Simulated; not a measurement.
Here is a calculation.

The input input.yaml:

```yaml
crystal:
  lattice:
    - [1.7359040624, 1.0022246777, 6.73926787]
    - [-1.7359040624, 1.0022246777, 6.73926787]
    - [0.0, -2.0044493554, 6.73926787]
  atoms:
    - { symbol: Ta, position: [0.99993793, 0.99993793, 0.99993793] }
    - { symbol: Se, position: [0.58417106, 0.58417106, 0.58417106] }
    - { symbol: Se, position: [0.74889101, 0.74889101, 0.74889101] }
hamiltonian:
  xc: pbe
  pseudopotentials: { kind: paw }
kpoints:
  mp_grid: { grid: [9, 9, 9] }
scf:
  occupations: { method: gaussian, width: 0.018 }
output:
  forces: true
  stress: true
  eigenvalues: true
```

Potentials or basis: built-in PAW.

Run with:

```bash
$ dft run input.yaml --threads 2 --pin off --max-ram 5632MiB --backend cpu --events-out ev --progress --plain --runs-dir out
```

Predict the band gap on the k mesh.

none (metal or under the smearing width).

Estimate the largest force.

0.120 eV/Å.

Predict the pressure.

0.7 GPa.

Stress tensor (GPa, compression positive):
```
0.44 0.00 0.00
0.00 0.44 0.00
0.00 0.00 1.37
```

The run has no spin-orbit coupling, so splittings on Ta are missing.
